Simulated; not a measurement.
Write the native input for the program that does the following.

| Property | Result |
| --- | --- |
| Task | band structure |
| Functional | PBEsol |
| Dispersion | D4 |
| Potentials or basis | all-electron LAPW, non-relativistic |
| Cutoff | 500 eV |
| Density cutoff | 2000 eV |
| Basis error allowed | 0.001 eV/atom |
| k mesh | 8 × 8 × 8 |
| Occupations | cold, width 0.15 eV |
| Spin | no spin polarisation |

MgSe:

```
CELL_PARAMETERS angstrom
3.74878 0.00000 0.00000
1.87439 3.24654 0.00000
1.87439 1.08218 3.06087
ATOMIC_POSITIONS crystal
Se 0.50000 0.50000 0.50000
Mg 0.00000 0.00000 0.00000
```

The cell isn't the ideal one: cell squeezed.

The input as run:

input.yaml

```yaml
crystal:
  lattice: { a: 3.7487843653, b: 3.7487843653, c: 3.7487843653, alpha: 60.0, beta: 60.0, gamma: 60.0 }
  atoms:
    - { symbol: Se, position: [0.5, 0.5, 0.5] }
    - { symbol: Mg, position: [0.0, 0.0, 0.0] }
kpoints:
  mp_grid: { grid: [8, 8, 8] }
  band_path:
    path:
      - [0.0, 0.0, 0.0]
      - [0.5, 0.0, 0.5]
      - [0.5, 0.25, 0.75]
      - [0.375, 0.375, 0.75]
      - [0.0, 0.0, 0.0]
      - [0.5, 0.5, 0.5]
      - [0.625, 0.25, 0.625]
      - [0.5, 0.25, 0.75]
    npoints: 10
scf:
  occupations: { method: cold, width: 0.15 }
hamiltonian:
  xc: pbesol
  dispersion: d4
  pseudopotentials:
    kind: all_electron
    lapw: { basis_error: 0.001 }
    relativity: none
output:
  forces: true
  stress: true
  eigenvalues: true
basis:
  ecutwfc: 500
```

Potentials or basis: all-electron LAPW, non-relativistic.

Run with:

```bash
$ dft run input.yaml --threads 1 --pin off --max-ram 2560MiB --backend cpu --events-out ev --progress --plain --runs-dir out
```

It gave:

```json
{
  "Pressure": "5.3 GPa",
  "Band gap on the k mesh": "1.95 eV, indirect (least direct gap 3.55 eV)",
  "Band gap along the path": "1.95 eV, indirect (least direct gap 3.55 eV)"
}
```

Caveat: relativity is left out, which matters for the heavier elements.

Run time: 27 s on 1 thread of Arm Neoverse V1 (shared host), peak memory 0.44 GiB.
